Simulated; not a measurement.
# SbAs (R3m): further runs

One crystal, SbAs, is run at these levels: PBEsol, BLYP; tasks: band structure.

Everything below comes from runs of the program. Logs are shortened: lines on timing, memory, paths and dates and some standing lists are left out, and cuts for length are marked.

### Step 1. Starting point

The structure is trigonal, space group R3m (No. 160). Conventional cell: a = 4.065 Å, b = 4.065 Å, c = 11.150 Å, α = 90.00°, β = 90.00°, γ = 120.00°. Around Sb (site symmetry 3m) lie 3 As at 2.73 Å. As (site symmetry 3m) is surrounded by 3 Sb at 2.73 Å.

The cell is a database's computed one.

### Step 2. Band structure, PBEsol

Input file input.yaml:

```yaml
crystal:
  lattice:
    - [2.0327141219, 1.1735880455, 3.7165943]
    - [-2.0327141219, 1.1735880455, 3.7165943]
    - [0.0, -2.3471760909, 3.7165943]
  atoms:
    - { symbol: Sb, position: [0.77090159, 0.77090159, 0.77090159] }
    - { symbol: As, position: [0.22910041, 0.22910041, 0.22910041] }
kpoints:
  mp_grid: { grid: [8, 8, 8] }
  band_path:
    path:
      - [0.0, 0.0, 0.0]
      - [0.5, 0.0, 0.0]
      - [0.5, 0.2331403558, -0.2331403558]
    npoints: 8
scf:
  occupations: { method: fermi_dirac, width: 0.05 }
hamiltonian:
  xc: pbesol
  pseudopotentials:
    kind: all_electron
    lapw: { basis_error: 0.001 }
    dirac_shells: { As: ["3p"], Sb: ["3p", "3d"] }
output:
  forces: true
  stress: true
  eigenvalues: true
```

Potentials or basis: all-electron LAPW, inner shells corrected to Dirac's equation.

Started as:

```bash
dft run input.yaml --threads 1 --pin off --max-ram 3072MiB --backend cpu --events-out ev --progress --plain --runs-dir out
```

The log of the run:

```text
Warning: RAYON_NUM_THREADS=1 ignored (pool sized by the plan → 1); use --threads N
LAPW: plane waves up to 8.118 Å⁻¹, error target 1.0e-3 eV per atom; small_component_spin mean_spin; As in spheres of 1.323 Å, 23 of its electrons in bands, Dirac shells [2p, 3p]; Sb in spheres of 1.406 Å, 23 of its electrons in bands, Dirac shells [2p, 3p, 3d] (how accurate: hamiltonian.pseudopotentials.lapw.basis_error, Limitations)
Engine: dft, x86_64-unknown-linux-gnu
Pseudopotentials: kind: all_electron
Pseudopotential: Sb, LAPW, valence charge 23, lapw/all_electron/scalar/gaussian/Sb, Koelling and Harmon's equation with Dirac's for 2p 3p 3d, gaussian nucleus
Pseudopotential: As, LAPW, valence charge 23, lapw/all_electron/scalar/gaussian/As, Koelling and Harmon's equation with Dirac's for 2p 3p, gaussian nucleus
Functional definition: PBEsol
  exchange = pbesol_x
  correlation = pbesol_c
Crystal: 2 atoms, lattice volume = 53.197 Å³
Basis set: ecut = 251.08250922851903 eV, 483 PW (Γ), exchange–correlation at level 2
Bands: 28, of which v1, the nominal top of the filled ones, is band 23 counted from 1 (22 counted from 0)
Symmetry: 6 space group operations
Space group: R3m (ITA 160), of the structure as read, at distance tolerance 3.8e-5 Å
k-points: 65 of 512 (time reversal used)
Non-local potential: Sb, projectors of the file, none
Non-local potential: As, projectors of the file, none
Initial density: superposition of atomic densities (chi_scale 0.1, normalization cell, long waves kept (reshape's long-wave potential 0.00 eV rms))
Initial wavefunctions: plane waves of lowest kinetic energy (no species holds an atomic orbital)
Functional: x = pbesol(κ = 0.804, μ = 0.12345679012345678), c = pbesol(β = 0.046)
iter 1 solved again at ethr=5.92e-4 eV; its pass at ethr=1.00e-1 eV (dr2=2.73e-1 eV) is discarded
SCF iter   1: F=—  HF=-237830.034440 eV  |F-HF|=—  |Δ(HF+E_count)|=         —  Δρ=1.86e-2  dr2=2.73e-1  ethr=5.92e-4  ⟨swp⟩=2.4  Hψ=11596  notcnv=0
preconditioner: auto → none  [insulator: Δε(μ)=0.179 eV  Ē_g=10.165 eV  σ=0.050 eV  W_gap=0.51  n_scr=14 (ndim 8)  ℏωp=16.1 eV  f_vac=0.023  D(μ)=0.18/eV (n_scr^D=0)  ε∞_Penn≈3.5]
SCF iter   2: F=—  HF=-237829.979377 eV  |F-HF|=—  |Δ(HF+E_count)|=   5.51e-2  Δρ=8.26e-3  dr2=4.32e-2  ethr=5.92e-4  ⟨swp⟩=2.0  Hψ=5581  notcnv=0
SCF iter   3: F=—  HF=-237829.965181 eV  |F-HF|=—  |Δ(HF+E_count)|=   1.42e-2  Δρ=4.40e-3  dr2=9.76e-3  ethr=9.40e-5  ⟨swp⟩=2.0  Hψ=5570  notcnv=0
iter 4 solved again at ethr=1.79e-6 eV; its pass at ethr=2.12e-5 eV (dr2=8.22e-4 eV) is discarded
SCF iter   4: F=—  HF=-237829.963987 eV  |F-HF|=—  |Δ(HF+E_count)|=         —  Δρ=1.37e-3  dr2=8.21e-4  ethr=1.79e-6  ⟨swp⟩=2.0  Hψ=8972  notcnv=0
the basis was enlarged: its passes take 159.6 KiB over the memory plan, 1 of 1 planned eigensolver slots
SCF iter   5: F=—  HF=-237829.963695 eV  |F-HF|=—  |Δ(HF+E_count)|=   2.92e-4  Δρ=2.32e-4  dr2=2.25e-5  ethr=1.78e-6  ⟨swp⟩=2.0  Hψ=5259  notcnv=0
SCF iter   6: F=—  HF=-237829.963694 eV  |F-HF|=—  |Δ(HF+E_count)|=   1.41e-6  Δρ=3.04e-5  dr2=3.26e-7  ethr=4.89e-8  ⟨swp⟩=2.0  Hψ=5259  notcnv=0
SCF iter   7: F=-237829.963693 eV  HF=-237829.963693 eV  |F-HF|=1.65e-8  |Δ(HF+E_count)|=   4.13e-7  Δρ=6.40e-6  dr2=1.76e-8  ethr=7.08e-10  ⟨swp⟩=2.3  Hψ=5282  notcnv=0
SCF 1 converged in 7 iterations: F = -237829.963693 eV  dr2 = 1.76e-8
NSCF: frozen V_eff on 17 k-points
SCF converged after 7 iterations
Free energy (F): -237829.963693 eV
Harris-Foulkes:  -237829.963693 eV  (|F-HF|=1.65e-8)
Internal energy: -237829.961958 eV  (E = F + TS)
E sigma→0 (E₀):  -237829.962826 eV
Entropy (-TS):   -0.001735 eV (-0.868 meV/atom)
Fermi energy:    11.609336 eV
--- Per-component energies (eV) ---
  E_band       = -2196.461075
  E_kinetic    = 248913.512726
  E_xc         = -6806.349978
  E_electrostatic = -479937.124706  (all electrons and nuclei)
  E_smearing   = -0.001735  (= −TS)
  E_closure    = 0.000000  (closes the sum)
  E_atoms      = -237820.306504  (free atoms, spherical and without spin; not in F)
  Σ components = -237829.963693   (vs F -237829.963693, Δ=0.00e0)
  Basis errors (estimates in eV, not in F): energy 4.2e-4 per atom: plane waves 3.8e-4 (2.1e-4 summed), levels above the bands 6.8e-54, relativity 6.7e-8, radial functions 3.9e-5, core shells 1.3e-8; eigenvalues (radial functions only) 1.1e-6; not estimated: angular momenta, meshes, grids; target (lapw.basis_error) 1.0e-3; muffin-tin radii As 1.323 Å, Sb 1.406 Å
--- Forces (eV/Å), atoms counted from 1 ---
  atom   1  Sb     0.00000000    -0.00000000    -0.10000372
  atom   2  As    -0.00000000     0.00000000     0.09998975
  max |Σ_I F_I| component: 1.40e-5 eV/Å
--- Stress (GPa, compression-positive) ---
       -1.464286      -0.000000       0.000000
       -0.000000      -1.464286      -0.000000
        0.000000      -0.000000      -2.194021
  P = ⅓ Tr σ = -1.7075 GPa (-17.075 kbar)
--- Band table (eV; the first three rows and the last of 65) ---
  k-point 0: bands = ["-173.6123", "-132.8411", "-117.1767", "-117.1767", "-117.1633", "-85.8744", "-85.8744", "-85.8485", "-24.4286", "-24.4286", "-24.4166", "-24.4166", "-24.4106", "-17.8054", "-17.8054", "-17.7771", "-17.7771", "-17.7703", "-2.0711", "5.9780", "9.2715", "9.7276", "9.7276", "13.3883", "14.3641", "14.3641", "17.5804", "17.5804"]
  k-point 1: bands = ["-173.6123", "-132.8411", "-117.1767", "-117.1767", "-117.1633", "-85.8744", "-85.8744", "-85.8485", "-24.4286", "-24.4285", "-24.4166", "-24.4166", "-24.4106", "-17.8058", "-17.8042", "-17.7776", "-17.7774", "-17.7694", "-1.8918", "5.3834", "9.3108", "9.6334", "9.7763", "13.4639", "13.9289", "14.0929", "16.7415", "17.2858"]
  k-point 2: bands = ["-173.6123", "-132.8411", "-117.1767", "-117.1767", "-117.1633", "-85.8744", "-85.8744", "-85.8485", "-24.4284", "-24.4280", "-24.4166", "-24.4166", "-24.4103", "-17.8067", "-17.8012", "-17.7787", "-17.7782", "-17.7672", "-1.3651", "4.0439", "9.1829", "9.4376", "10.1734", "12.7290", "13.2190", "13.4237", "16.9268", "17.5893"]
  k-point 64: bands = ["-173.6123", "-132.8411", "-117.1767", "-117.1767", "-117.1633", "-85.8744", "-85.8744", "-85.8485", "-24.4285", "-24.4285", "-24.4162", "-24.4162", "-24.4104", "-17.8067", "-17.8067", "-17.7752", "-17.7752", "-17.7686", "-0.8540", "2.3228", "10.0506", "10.0506", "10.8737", "12.2080", "12.2080", "13.0165", "18.6364", "21.0801"]
```

It took 100 s on 1 thread of AMD EPYC (Zen 3), shared host; peak memory 0.39 GiB.

Results:

```yaml
Free_energy: -237829.9637 eV
Pressure: -1.7 GPa
Largest_force: 0.100 eV/Å
Band_gap_along_the_path: none (metal or under the smearing width)
```

Forces in eV/Å, atoms in the order of the input:
```
Sb   0.000  0.000 -0.100
As   0.000  0.000  0.100
```

Stress tensor (GPa, compression positive):
```
-1.46  0.00  0.00
 0.00 -1.46  0.00
 0.00  0.00 -2.19
```

Levels at the corners of the path, in eV from the Fermi level:
```csv
point,band 19,band 20,band 21,band 22,band 23,band 24,band 25,band 26,band 27,band 28
Γ,-13.68,-5.63,-2.34,-1.88,-1.88,1.78,2.75,2.75,5.97,5.97
L,-11.51,-9.94,-2.42,-2.39,-0.58,-0.29,0.35,1.00,7.67,8.43
B1,-11.07,-9.38,-5.26,-4.95,-1.16,0.90,4.61,4.68,6.32,6.56
```

Caveat: spin-orbit coupling is left out, which moves the levels of the heavy elements.

### Step 3. Band structure, PBEsol

input.yaml: that of step 2 with these lines changed.

```diff
@@ -9,3 +9,3 @@
 kpoints:
-  mp_grid: { grid: [8, 8, 8] }
+  mp_grid: { grid: [6, 6, 6] }
   band_path:
@@ -15,3 +15,3 @@
       - [0.5, 0.2331403558, -0.2331403558]
-    npoints: 8
+    npoints: 6
 scf:
@@ -20,6 +20,3 @@
   xc: pbesol
-  pseudopotentials:
-    kind: all_electron
-    lapw: { basis_error: 0.001 }
-    dirac_shells: { As: ["3p"], Sb: ["3p", "3d"] }
+  pseudopotentials: { kind: all_electron, lapw: { basis_error: 0.001 } }
 output:
```

Potentials or basis: all-electron LAPW, scalar-relativistic.

Started as:

```bash
dft run input.yaml --threads 1 --pin off --max-ram 3072MiB --backend cpu --events-out ev --progress --plain --runs-dir out
```

It took 52 s on 1 thread of AMD EPYC (Zen 3), shared host; peak memory 0.31 GiB.

Results (log left out):

- Free energy: -237772.6723 eV
- Pressure: -1.8 GPa
- Largest force: 0.048 eV/Å
- Band gap along the path: none (metal or under the smearing width)

Forces in eV/Å, atoms in the order of the input:
```
Sb   0.000  0.000 -0.048
As   0.000  0.000  0.047
```

Stress tensor (GPa, compression positive):
```
-1.53  0.00  0.00
 0.00 -1.53  0.00
 0.00  0.00 -2.45
```

Levels at the corners of the path, in eV from the Fermi level:
```csv
point,band 20,band 21,band 22,band 23,band 24,band 25,band 26,band 27
Γ,-5.48,-2.18,-1.72,-1.72,1.94,2.91,2.91,6.13
L,-9.78,-2.26,-2.23,-0.42,-0.13,0.50,1.16,7.82
B1,-9.22,-5.10,-4.79,-1.00,1.06,4.77,4.84,6.48
```

Caveat: the k mesh is thin for a metal, which can move the energy by tens of meV per atom; spin-orbit coupling is left out, which moves the levels of the heavy elements.

### Step 4. Band structure, PBEsol, spin-orbit coupling, no magnetisation

input.yaml: that of step 3 with these lines changed.

```diff
@@ -21,2 +21,5 @@
   pseudopotentials: { kind: all_electron, lapw: { basis_error: 0.001 } }
+magnetization:
+  noncollinear: true
+  spin_orbit: true
 output:
```

Potentials or basis: all-electron LAPW, relativistic spinors.

Started as:

```bash
dft run input.yaml --threads 1 --pin off --max-ram 3072MiB --backend cpu --events-out ev --progress --plain --runs-dir out
```

Run time: 4.9 min. Hardware: 1 thread of AMD EPYC (Zen 3), shared host; peak memory 0.5 GiB.

Results (log left out):

| Property | Result |
| --- | --- |
| Free energy | -237831.8328 eV |
| Pressure | -1.8 GPa |
| Largest force | 0.045 eV/Å |
| Band gap along the path | none (metal or under the smearing width) |

Forces in eV/Å, atoms in the order of the input:
```
Sb   0.000  0.000 -0.045
As   0.000  0.000  0.045
```

Stress tensor (GPa, compression positive):
```
-1.47  0.00  0.00
 0.00 -1.47  0.00
 0.00  0.00 -2.40
```

Levels at the corners of the path, in eV from the Fermi level:
```tsv
point	band 43	band 44	band 45	band 46	band 47	band 48	band 49	band 50
Γ	-1.78	-1.78	-1.56	-1.56	1.84	1.84	2.76	2.76
L	-2.22	-2.22	-0.46	-0.46	-0.11	-0.11	0.51	0.51
B1	-4.85	-4.76	-1.02	-1.01	1.04	1.06	4.67	4.78
```

Caveat: the k mesh is thin for a metal, which can move the energy by tens of meV per atom.

### Step 5. Band structure, PBEsol

input.yaml: that of step 4 with these lines changed.

```diff
@@ -9,3 +9,3 @@
 kpoints:
-  mp_grid: { grid: [6, 6, 6] }
+  mp_grid: { grid: [8, 8, 8] }
   band_path:
@@ -15,3 +15,3 @@
       - [0.5, 0.2331403558, -0.2331403558]
-    npoints: 6
+    npoints: 12
 scf:
@@ -21,5 +21,2 @@
   pseudopotentials: { kind: all_electron, lapw: { basis_error: 0.001 } }
-magnetization:
-  noncollinear: true
-  spin_orbit: true
 output:
```

Potentials or basis: all-electron LAPW, scalar-relativistic.

Started as:

```bash
dft run input.yaml --threads 1 --pin off --max-ram 3072MiB --backend cpu --events-out ev --progress --plain --runs-dir out
```

Wall time 37 s (1 thread of Arm Neoverse V1, shared host); peak memory 0.36 GiB.

Results (log left out):

```
Free energy             : -237772.6464 eV
Pressure                : -1.7 GPa
Largest force           : 0.099 eV/Å
Band gap along the path : none (metal or under the smearing width)
```

Forces in eV/Å, atoms in the order of the input:
```
Sb   0.000  0.000 -0.099
As   0.000  0.000  0.099
```

Stress tensor (GPa, compression positive):
```
-1.47  0.00  0.00
 0.00 -1.47  0.00
 0.00  0.00 -2.20
```

Levels at the corners of the path, in eV from the Fermi level:
```
point  band 21  band 22  band 23  band 24  band 25  band 26
    Γ    -2.34    -1.88    -1.88     1.78     2.75     2.75
    L    -2.42    -2.39    -0.58    -0.29     0.35     1.00
   B1    -5.26    -4.95    -1.16     0.90     4.61     4.68
```

Caveat: spin-orbit coupling is left out, which moves the levels of the heavy elements.

### Step 6. Band structure, BLYP

input.yaml: that of step 5 with these lines changed.

```diff
@@ -19,3 +19,3 @@
 hamiltonian:
-  xc: pbesol
+  xc: blyp
   pseudopotentials: { kind: all_electron, lapw: { basis_error: 0.001 } }
```

Potentials or basis: all-electron LAPW, scalar-relativistic.

Started as:

```bash
dft run input.yaml --threads 1 --pin off --max-ram 3072MiB --backend cpu --events-out ev --progress --plain --runs-dir out
```

Run time: 37 s. Hardware: 1 thread of Arm Neoverse V1, shared host; peak memory 0.36 GiB.

It converged, with:

| Quantity | Value |
| --- | --- |
| Free energy | -237919.4079 eV |
| Pressure | 5.5 GPa |
| Largest force | 0.159 eV/Å |
| Band gap along the path | none (metal or under the smearing width) |

Forces on the atoms (eV/Å):
```
Sb   0.000  0.000 -0.159
As   0.000  0.000  0.159
```

Stress tensor (GPa, compression positive):
```
5.73 0.00 0.00
0.00 5.73 0.00
0.00 0.00 5.14
```

Levels at the corners of the path, in eV from the Fermi level:
| point | band 21 | band 22 | band 23 | band 24 | band 25 | band 26 |
| --- | --- | --- | --- | --- | --- | --- |
| Γ | -2.34 | -1.92 | -1.92 | 1.82 | 2.71 | 2.71 |
| L | -2.42 | -2.39 | -0.48 | -0.31 | 0.46 | 1.02 |
| B1 | -5.15 | -4.85 | -1.20 | 0.93 | 4.66 | 4.79 |

Caveat: spin-orbit coupling is left out, which moves the levels of the heavy elements.

### Step 7. Summary

```csv
level,potentials or basis,spin,k mesh,pressure (GPa),largest force (eV/Å)
PBEsol,"all-electron LAPW, inner shells corrected to Dirac's equation",off,8 × 8 × 8,-1.7,0.10
PBEsol,"all-electron LAPW, scalar-relativistic",off,6 × 6 × 6,-1.8,0.05
PBEsol,"all-electron LAPW, relativistic spinors","SOC, no magnetisation",6 × 6 × 6,-1.8,0.05
PBEsol,"all-electron LAPW, scalar-relativistic",off,8 × 8 × 8,-1.7,0.10
BLYP,"all-electron LAPW, scalar-relativistic",off,8 × 8 × 8,5.5,0.16
```

Alike in all rows: task band structure; cell as given; cutoff (eV) 251; smearing fermi-dirac 0.05 eV; basis error allowed 0.001 eV/atom.

Caveats: spin-orbit coupling is left out, which moves the levels of the heavy elements (some runs); the k mesh is thin for a metal, which can move the energy by tens of meV per atom (some runs).

Compare energies only between runs with the same functional and basis.
